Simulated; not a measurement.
**VPt3 (Pm-3m): electronic heat capacity from the density of states**

Method: DFT PBE, scalar-relativistic, plane waves, PAW.

Cutoff 420 eV; k points 12×12×12 on the computed 4-atom cell (Γ-centred); Gaussian smearing, width 0.10 eV; collinear spin from starting moments 1.6 0 0 0 μB.

Relaxed cell: Pm-3m, a = 3.919 Å, b = 3.919 Å, c = 3.919 Å, α = 90.00°, β = 90.00°, γ = 90.00°, 4 atoms in the primitive cell. Whether it is the stable form of this composition wasn't checked.

The density of states at the Fermi level is 5.209 states/eV in the cell of 4 atoms (1 formula unit; both spins, tetrahedra on a 18×18×18 mesh). The run ends with a moment of 1.29 μB a cell (largest on a site 1.45 μB), and the figure is for this state; a paramagnetic sample can have a quite different one. Another magnetic order, if the compound takes it, can change N(E_F) and the shape of the cell a good deal.

Question: What Sommerfeld coefficient does this give?

Answer: Per formula unit N(E_F) = 5.209 states/eV. γ = (π²/3) k_B² N(E_F) N_A = 2.357 mJ/(mol K²) per state/eV, so γ = 12.3 mJ/(mol K²), a mole of formula units. This is the bare band result: a measured γ of the same phase and magnetic order is as a rule larger by a factor 1 + λ from phonons and spin fluctuations. N(E_F) at one energy is sensitive to the mesh where the density of states has sharp peaks.

Spin-orbit coupling is left out, which matters for the bands of heavy elements.

Only this magnetic start was tried.

Cost: 1 run of about 0.94 core-minutes, on Intel Xeon 6975P-C (Granite Rapids) (shared hosts).